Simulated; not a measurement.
Density of states of a ZnSe cell (a random packing of atoms, relaxed), per eV and atom, broadened by Gaussian smearing of width 0.1 eV and averaged over bins of 0.2 eV, from 8 eV under the Fermi level at most up to where the solved bands end.

Computed with DFT r2SCAN, scalar-relativistic, plane waves, PAW.

Plane waves to 500 eV, a k mesh through Γ of 3×4×4 on the computed 16-atom cell and Gaussian smearing (0.10 eV); no spin polarisation.

```
CELL_PARAMETERS angstrom
7.12738 0.04546 0.08636
0.04169 7.24298 0.14278
0.08026 0.12879 7.11880
ATOMIC_POSITIONS crystal
Zn 0.78351 0.83679 0.30594
Zn 0.48879 0.07121 0.57026
Zn 0.98075 0.05229 0.80492
Zn 0.25589 0.35030 0.14459
Zn 0.20556 0.82614 0.30812
Zn 0.86086 0.35450 0.35376
Zn 0.27371 0.42391 0.64815
Zn 0.50430 0.70336 0.85556
Se 0.74454 0.86390 0.64921
Se 0.00287 0.09563 0.15839
Se 0.23684 0.85962 0.65408
Se 0.00349 0.60047 0.15750
Se 0.95327 0.36260 0.67395
Se 0.49860 0.87704 0.13948
Se 0.48410 0.36958 0.89514
Se 0.49135 0.35661 0.39003
```

```tsv
E − E_F (eV)	total	Zn 3d	Se 4p	Zn 4s	Se 4s
-7.95	1.900	1.677	0.178	0.036	0.005
-7.75	5.471	5.076	0.334	0.045	0.010
-7.55	8.021	7.703	0.260	0.038	0.013
-7.35	7.371	7.202	0.098	0.028	0.038
-7.15	2.125	2.040	0.026	0.010	0.047
-6.95	0.052	0.049	0.001	0.000	0.002
-6.75	0.000	0.000	0.000	0.000	0.000
-6.55	0.000	0.000	0.000	0.000	0.000
-6.35	0.053	0.012	0.027	0.013	0.001
-6.15	0.243	0.042	0.132	0.062	0.005
-5.95	0.514	0.073	0.288	0.134	0.013
-5.75	0.536	0.065	0.306	0.142	0.016
-5.55	0.594	0.065	0.347	0.152	0.023
-5.35	0.541	0.058	0.317	0.131	0.028
-5.15	0.486	0.048	0.293	0.112	0.025
-4.95	0.433	0.041	0.270	0.090	0.025
-4.75	0.446	0.036	0.291	0.087	0.024
-4.55	0.350	0.026	0.236	0.064	0.018
-4.35	0.320	0.022	0.221	0.053	0.017
-4.15	0.375	0.022	0.284	0.043	0.014
-3.95	0.365	0.020	0.298	0.026	0.008
-3.75	0.511	0.028	0.426	0.029	0.009
-3.55	0.567	0.030	0.473	0.032	0.010
-3.35	0.574	0.029	0.483	0.029	0.010
-3.15	0.649	0.033	0.560	0.025	0.007
-2.95	0.770	0.038	0.669	0.025	0.007
-2.75	0.863	0.043	0.755	0.023	0.008
-2.55	0.863	0.042	0.760	0.020	0.007
-2.35	0.889	0.044	0.792	0.014	0.005
-2.15	0.925	0.046	0.829	0.013	0.005
-1.95	0.712	0.034	0.639	0.010	0.004
-1.75	0.768	0.034	0.694	0.009	0.005
-1.55	0.634	0.026	0.577	0.007	0.004
-1.35	0.446	0.018	0.407	0.004	0.002
-1.15	0.232	0.010	0.213	0.001	0.001
-0.95	0.233	0.011	0.213	0.001	0.000
-0.75	0.102	0.005	0.094	0.001	0.000
-0.55	0.006	0.000	0.005	0.000	0.000
-0.35	0.000	0.000	0.000	0.000	0.000
-0.15	0.000	0.000	0.000	0.000	0.000
0.05	0.000	0.000	0.000	0.000	0.000
0.25	0.000	0.000	0.000	0.000	0.000
0.45	0.000	0.000	0.000	0.000	0.000
0.65	0.010	0.000	0.001	0.006	0.002
0.85	0.003	0.000	0.000	0.002	0.001
1.05	0.023	0.000	0.004	0.015	0.001
1.25	0.072	0.000	0.016	0.041	0.004
1.45	0.112	0.001	0.025	0.062	0.009
1.65	0.184	0.001	0.040	0.095	0.008
1.85	0.217	0.001	0.048	0.100	0.012
2.05	0.360	0.002	0.086	0.161	0.020
2.25	0.521	0.002	0.121	0.222	0.025
2.45	0.491	0.002	0.114	0.203	0.020
2.65	0.511	0.002	0.120	0.203	0.019
2.85	0.456	0.002	0.103	0.171	0.014
```

The columns after the total are the largest Löwdin projections on the valence shells of the potentials, so they needn't add up, and the weight of a shell that a potential lacks goes to other orbitals. The cell has a gap on the mesh of 1.40 eV.

The relaxation stopped before its thresholds.

The k mesh is coarse. An odd mesh misses points on the zone edge, so a gap read on it can be too wide.

Cost: 2 runs of about 20 core-minutes in all (earlier runs that led there not counted), on Intel Xeon 6975P-C (Granite Rapids) (shared hosts).